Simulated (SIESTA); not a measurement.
Crystal: TaF3.

```
Ta F
1.0
     3.90120    0.00000    0.00000
     0.00000    3.90120    0.00000
     0.00000    0.00000    3.90120
Ta F
1 3
Cartesian
  0.0000 0.0000 0.0000
  0.0000 0.0000 1.9506
  0.0000 1.9506 0.0000
  1.9506 0.0000 0.0000
```

Base run:

```yaml
Program: SIESTA 5.4.2
Functional: optB88-vdW
Potentials_or_basis: PseudoDojo 0.4 standard (PBE files)
Basis: DZP (energy shift 0.003 Ry; two zetas on semicore shells)
Grid_cutoff: 800 Ry
Energy_shift: 0.003 Ry
k_mesh: 7 × 7 × 7
Occupations: fermi-dirac, width 0.05 eV
Spin: no spin polarisation
```

Its results: band gap on the k mesh none (metal or under the smearing width); pressure 28.0 GPa.

**Question.** The run is repeated on the same cell with these changes: functional from optB88-vdW to vdW-DF. What comes out?

**Answer.** Band gap on the k mesh none (metal or under the smearing width); pressure 32.9 GPa.

Caveats: short orbitals over semicore shells can move pressures by several GPa; the potentials were made for another functional, which shifts forces and pressure; the basis of atomic orbitals isn't converged, which shifts pressures, moduli and gaps; the pressure on the cell as given is tens of GPa (some runs).

Not every run made on this cell is shown here.

Wall time of the runs with 4 atoms in the input: vdW-DF single point, 77 s; optB88-vdW single point, 80 s. They ran on one thread of Intel Xeon Platinum 8488C (Sapphire Rapids). Each time covers all that its run computed. The hosts were shared with other jobs.
